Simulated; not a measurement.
Runs of the program on CdSe. The structure is cubic, space group Fm-3m (No. 225). The conventional cell has a = 5.748 Å, b = 5.748 Å, c = 5.748 Å, α = 90.00°, β = 90.00°, γ = 90.00°. Cd (site symmetry m-3m) is surrounded by 6 Se at 2.87 Å. Se (site symmetry m-3m) has 6 Cd at 2.87 Å as nearest neighbours. Measurements of this composition are mostly on another form, of space group No. 186.

```tsv
task	level	potentials or basis	spin	fixed moment (μB)	cell	k mesh	cutoff (eV)	smearing	sphere radius (all atoms)	basis error allowed	other keys	mesh quality	gap on the mesh (eV)	pressure (GPa)	moment (μB)	V0 of scaled cells (Å³/atom)	B0 (GPa)
equation of state	BLYP+D3(BJ)	all-electron LAPW, scalar-relativistic	off	-	as given	8 × 8 × 8	-	fixed	-	0.002 eV/atom	-	not flagged	-	-	-	22.79	68
density of states	r2SCAN	all-electron LAPW, non-relativistic	collinear, random start	1.0	volume scaled by 1.08	8 × 8 × 8	203	methfessel-paxton 0.15 eV	-	0.001 eV/atom	-	not flagged	-	0.1	-	-	-
single point	PBE	all-electron LAPW, scalar-relativistic	off	-	as given	8 × 8 × 8	218	fermi-dirac 0.05 eV	-	0.001 eV/atom	-	not flagged	none	-0.3	-	-	-
atomic charges	PBEsol-PBE	all-electron LAPW, relativistic spinors	SOC, no magnetisation	-	as given	6 × 6 × 6	781	fixed	0.862 Å	0.0005 eV/atom	hamiltonian.pseudopotentials.lapw.muffin_tin_radii = 0.862	coarse	none	(a)	-	-	-
single point	PBE	all-electron LAPW, scalar-relativistic	off	-	atoms moved at random, drawn with an rms of 0.05 Å	8 × 8 × 8	230	fermi-dirac 0.05 eV	-	0.001 eV/atom	-	not flagged	none	-0.1	-	-	-
projected density of states	PBEsol+D4	all-electron LAPW, non-relativistic	non-collinear, random start	-	cell squeezed	6 × 6 × 6	290	gaussian 0.1 eV	-	0.0001 eV/atom	hamiltonian.pseudopotentials.lapw.basis_error = 0.0001	not flagged	0.28	-1.2	0.00	-	-
relaxation of the atoms	r2SCAN-PBE	all-electron LAPW, scalar-relativistic	off	-	atoms relaxed from: atoms moved at random, drawn with an rms of 0.05 Å	6 × 6 × 6	-	fermi-dirac 0.1 eV	-	0.001 eV/atom	-	not flagged	-	-3.6	-	-	-
projected density of states	Slater exchange only	all-electron PAW datasets made for the crystal	collinear, ferromagnetic start	-	as given	8 × 8 × 8	260	tetrahedron-uncorrected	-	-	scf.occupations.width = left out; …	not flagged	-	-2.1	0.00	-	-
equation of state	PBE	all-electron LAPW, scalar-relativistic	off	-	as given	8 × 8 × 8	-	fermi-dirac 0.05 eV	-	0.0005 eV/atom	-	not flagged	-	-	-	23.61	60
single point	PBE	all-electron LAPW, scalar-relativistic	off	-	as given	3 × 3 × 3	190	fermi-dirac 0.04 eV	-	0.003 eV/atom	-	coarse	-	(b)	-	-	-
```

Problem. Estimate the missing entries.

Solution. (a) -4.6; (b) 1.5.

Caveats: some runs use coarse meshes; relativity is left out, which matters for the heavier elements (some runs); the starting moments weren't kept (some runs); the total moment is fixed, so each spin has its own Fermi level (some runs); the k mesh is thin for a metal, which can move the energy by tens of meV per atom (some runs); the program warned that the printed levels may be off, so bands, gaps and densities of states are rough (some runs).

A k mesh can miss the band edges, and rows without SOC leave out spin-orbit coupling on Cd, Se.

A gap of «none» marks a metal or a gap under the smearing width.

The runs don't all hold the same shells in valence.

Timing: 10 timed runs behind this (inputs of 2 atoms) needed 1.1 s to 1.7 min of wall time each (median 38 s), on one thread of Arm Neoverse V2 or Intel Xeon 6975P-C (Granite Rapids). Among them: PBE single point (3 runs), 1.1 to 49 s each; BLYP+D3(BJ) equation of state, 27 s; r2SCAN-PBE relaxation, 53 s; PBE equation of state, 62 s. Launch command of the longest: `dft run input.yaml --threads 1 --pin off --max-ram 2560MiB --backend cpu --events-out ev --progress --plain --runs-dir out`. This isn't a like-for-like benchmark. The hosts were shared, so the times are rough. The program was a development build.
